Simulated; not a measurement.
# K-39 NMR of the central transition in K2CaC2O6

Cell: an entry of the Crystallography Open Database (COD), its atoms then relaxed with PBE in this cell.

Space group R-3m:H (No. 166); a = 5.3800, c = 18.1200 Å, γ = 120.00°.

```
site  Wyckoff  site symmetry       x       y       z
   K       6c             3m  0.0000  0.0000  0.2091
  Ca       3a            -3m  0.0000  0.0000  0.0000
   C       6c             3m  0.0000  0.0000  0.5878
   O      18h             .m  0.1390  0.8610  0.5872
```

One atom of each set is listed; the run and its k-mesh use a cell of 11 atoms with edges of 6.79, 6.79, 6.79 Å.

All values are calculated (DFT, PBE, plane waves and PAW, scalar-relativistic, 420 eV cutoff, Γ-centred 5×5×5 k-points, Fermi–Dirac smearing 0.02 eV), not measured.

K-39 has I = 3/2 and Q = 60.30 mb (Pyykkö 2018); at 21.1 T its Larmor frequency is ν₀ = 42.0 MHz. Only the quadrupole interaction is simulated: positions count from each site's isotropic chemical shift, and shift anisotropy, dipolar and J coupling are left out.

Simulated pattern of one K site (static powder, Gaussian broadening 0.7 kHz):

```csv
offset (kHz),height
-21.96,0
-21.06,0
-20.15,66
-19.25,100
-18.35,60
-17.45,48
-16.54,41
-15.64,36
-14.74,34
-13.84,32
-12.93,30
-12.03,28
-11.13,28
-10.22,26
-9.32,26
-8.42,25
-7.52,25
-6.61,24
-5.71,24
-4.81,24
-3.91,23
-3.00,24
-2.10,23
-1.20,24
-0.30,23
0.61,18
1.51,19
2.41,19
3.31,20
4.22,21
5.12,22
6.02,24
6.93,26
7.83,29
8.73,33
9.63,42
10.54,71
11.44,47
12.34,0
13.24,0
```

(1) Which |C_Q| and η does the pattern imply?

## Answers

(1) The pattern spans 31.1 kHz before broadening and its centre of gravity is at -5.98 kHz, which fixes P_Q; the places of the horns and steps fix η. That gives P_Q = 3.17 MHz, |C_Q| = 3.17 MHz and η = 0.00. The sign of C_Q can't be read from the pattern.

An axis of threefold or higher order runs through K, so V_zz lies along it and η is zero.

Time and hardware: a run of the calculation behind this (11 atoms in its input) took 33 s of wall time on one thread of Intel Xeon Platinum 8375C (Ice Lake), with a peak memory of 0.6 GiB. The command was `dft run input.yaml --threads 1 --pin off --max-ram 2560MiB --backend cpu --events-out ev --progress --plain --runs-dir out`. The host was shared, so the time is rough. The program was a development build.
